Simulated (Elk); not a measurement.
Wanted: the native input for an Elk 11.2.3 (patched build) run.

```
Task                : electrostatic potential
Functional          : RPBE
Potentials or basis : APW+lo light
rgkmax              : 7
k mesh              : 8 × 8 × 1
Occupations         : fermi-dirac, width 0.05 eV
Spin                : no spin polarisation
tasks               : [0, 43, 33, 53]
Muffin-tin radii    : Ta 2.56, Mo 2.38 bohr
gmaxvr              : 12
lmaxo               : 7
nempty              : 8
epspot              : 1e-06
epsengy             : 1e-05
maxscl              : 120
tshift              : no
```

Slab: Ta2Mo3, a slab with vacuum.

```xyz
5
Lattice="2.8315 0.0000 0.0000 -1.0012 2.6485 0.0000 0.0000 0.0000 23.9200" Properties=species:S:1:pos:R:3 pbc="T T T"
Mo    0.0000    0.0000    7.5000
Ta    0.9151    1.3243    9.7300
Mo    0.0000    0.0000   11.9600
Ta    0.9151    1.3243   14.1900
Mo    0.0000    0.0000   16.4200
```

The cell isn't the ideal one: the (0 0 1) slab of TaMo, cut from the database cell, not relaxed.

One way to write it, as run:

elk.in

```
tasks
  0
  43
  33
  53

xctype
  100 117 130

rgkmax
  7.0

gmaxvr
  12.0

lmaxo
  7

nempty
  8

epspot
  1e-06

epsengy
  1e-05

maxscl
  120

stype
  3

swidth
  0.001837466

plot3d
  0 0 0
  1 0 0
  0 1 0
  0 0 1
  11 11 86

tshift
  .false.

sppath
  './'

avec
  5.35071273530 0.00000000000 0.00000000000
  -1.89203348637 5.00503107504 0.00000000000
  0.00000000000 0.00000000000 45.20220718837

atoms
  2
  'Mo.in'
  3
  0.0000000000 0.0000000000 0.3135454398   0.000 0.000 0.000
  0.0000000000 0.0000000000 0.5000000000   0.000 0.000 0.000
  0.0000000000 0.0000000000 0.6864545602   0.000 0.000 0.000
  'Ta.in'
  2
  0.5000000000 0.5000000000 0.4067727199   0.000 0.000 0.000
  0.5000000000 0.5000000000 0.5932272801   0.000 0.000 0.000

ngridk
  8 8 1
```

Mo.in

```
 'Mo'                                       : spsymb
 'molybdenum'                               : spname
  -42.0000                                  : spzn
   174887.9214                              : spmass
  0.308607E-06    2.3800    48.6428    600    : rminsp, rmt, rmaxsp, nrmt
  15                                        : nstsp
   1   0   1   2.00000  T                   : nsp, lsp, ksp, occsp, spcore
   2   0   1   2.00000  T
   2   1   1   2.00000  T
   2   1   2   4.00000  T
   3   0   1   2.00000  T
   3   1   1   2.00000  T
   3   1   2   4.00000  T
   3   2   2   4.00000  T
   3   2   3   6.00000  T
   4   0   1   2.00000  F
   4   1   1   2.00000  F
   4   1   2   4.00000  F
   4   2   2   3.00000  F
   4   2   3   2.00000  F
   5   0   1   1.00000  F
   1                                        : apword
    0.1500   0  F                           : apwe0, apwdm, apwve
   0                                        : nlx
   6                                        : nlorb
   0   2                                    : lorbl, lorbord
    0.1500   0  F                           : lorbe0, lorbdm, lorbve
    0.1500   1  F
   1   2                                    : lorbl, lorbord
    0.1500   0  F                           : lorbe0, lorbdm, lorbve
    0.1500   1  F
   2   2                                    : lorbl, lorbord
    0.1500   0  F                           : lorbe0, lorbdm, lorbve
    0.1500   1  F
   0   2                                    : lorbl, lorbord
    0.1500   0  F                           : lorbe0, lorbdm, lorbve
   -2.3643   0  T
   1   2                                    : lorbl, lorbord
    0.1500   0  F                           : lorbe0, lorbdm, lorbve
   -1.3863   0  T
   2   2                                    : lorbl, lorbord
    0.1500   0  F                           : lorbe0, lorbdm, lorbve
   -0.1404   0  T
```

Ta.in

```
 'Ta'                                       : spsymb
 'tantalum'                                 : spname
  -73.0000                                  : spzn
   329847.8435                              : spmass
  0.234082E-06    2.5600    44.8877    700    : rminsp, rmt, rmaxsp, nrmt
  21                                        : nstsp
   1   0   1   2.00000  T                   : nsp, lsp, ksp, occsp, spcore
   2   0   1   2.00000  T
   2   1   1   2.00000  T
   2   1   2   4.00000  T
   3   0   1   2.00000  T
   3   1   1   2.00000  T
   3   1   2   4.00000  T
   3   2   2   4.00000  T
   3   2   3   6.00000  T
   4   0   1   2.00000  T
   4   1   1   2.00000  T
   4   1   2   4.00000  T
   4   2   2   4.00000  T
   4   2   3   6.00000  T
   4   3   3   6.00000  F
   4   3   4   8.00000  F
   5   0   1   2.00000  F
   5   1   1   2.00000  F
   5   1   2   4.00000  F
   5   2   2   3.00000  F
   6   0   1   2.00000  F
   1                                        : apword
    0.1500   0  F                           : apwe0, apwdm, apwve
   0                                        : nlx
   7                                        : nlorb
   0   2                                    : lorbl, lorbord
    0.1500   0  F                           : lorbe0, lorbdm, lorbve
    0.1500   1  F
   1   2                                    : lorbl, lorbord
    0.1500   0  F                           : lorbe0, lorbdm, lorbve
    0.1500   1  F
   2   2                                    : lorbl, lorbord
    0.1500   0  F                           : lorbe0, lorbdm, lorbve
    0.1500   1  F
   3   2                                    : lorbl, lorbord
    0.1500   0  F                           : lorbe0, lorbdm, lorbve
    0.1500   1  F
   3   2                                    : lorbl, lorbord
    0.1500   0  F                           : lorbe0, lorbdm, lorbve
   -0.8655   0  T
   0   2                                    : lorbl, lorbord
    0.1500   0  F                           : lorbe0, lorbdm, lorbve
   -2.6690   0  T
   1   2                                    : lorbl, lorbord
    0.1500   0  F                           : lorbe0, lorbdm, lorbve
   -1.3498   0  T
```

Potentials or basis: APW+lo light.

Run with:

```console
$ OMP_NUM_THREADS=8 elk
```

Results of the run:

The band gap on the k mesh is none (metal or under the smearing width) and the work function is 4.42 eV. The density of states at the Fermi level is 3.52 states/eV per cell.

Caveat: levels beside a vacuum are less certain in this program; the basis is light, so values aren't converged.

Run time: 55 s on 8 threads of Arm Neoverse V1 (shared host), peak memory 0.51 GiB.
